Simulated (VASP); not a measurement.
HgS:

```
Hg S
1.0
     0.00000    2.92585    2.92585
     2.92585    0.00000    2.92585
     2.92585    2.92585    0.00000
Hg S
1 1
Direct
  0.00000 0.00000 0.00000
  0.75000 0.75000 0.75000
```

Measurements of this composition are mostly on another form, of space group No. 152.

```yaml
Program: VASP 6.6.1
Task: relaxation of cell and atoms
Functional: BLYP
Dispersion: D3(BJ)
Potentials_or_basis: VASP PAW PBE potentials, release 64 (Hg, S)
Cutoff: 600 eV
k_mesh: 8 × 8 × 8
Occupations: fermi-dirac, width 0.05 eV
Spin: no spin polarisation
```

At the start: pressure 3.8 GPa; volume 25.05 Å³/atom.

Q: How do energy, volume and symmetry change on relaxing?

A: Over 3 steps the energy falls by 17.2 meV/atom and the volume is 26.60 Å³/atom (+6.2 %); space group F-43m (No. 216, to 0.05 Å).

The path:
| step | energy change (eV) | largest force (eV/Å) | pressure (GPa) | volume (Å³) |
| --- | --- | --- | --- | --- |
| 1 | 0.0000 | 0.0000 | 3.76 | 50.09 |
| 2 | -0.0295 | 0.0000 | -1.20 | 54.48 |
| 3 | -0.0343 | 0.0000 | 0.03 | 53.20 |

Final structure:
```
Hg S
1.0
     0.00000    2.98507    2.98507
     2.98507    0.00000    2.98507
     2.98507    2.98507    0.00000
Hg S
1 1
Direct
  0.00000 0.00000 0.00000
  0.75000 0.75000 0.75000
```

Caveat: the PAW data sets were made with another functional, which shifts forces and pressure a little; pairwise dispersion overbinds metals, which lowers pressure and volume.

Cost: the BLYP+D3(BJ) cell relaxation behind this (2 atoms in its input) took 2.7 min on one MPI rank of AMD EPYC 7R43 (Zen 3). Launch command: `mpirun -np 1 vasp_std > vasp.out`. The host was shared with other jobs.
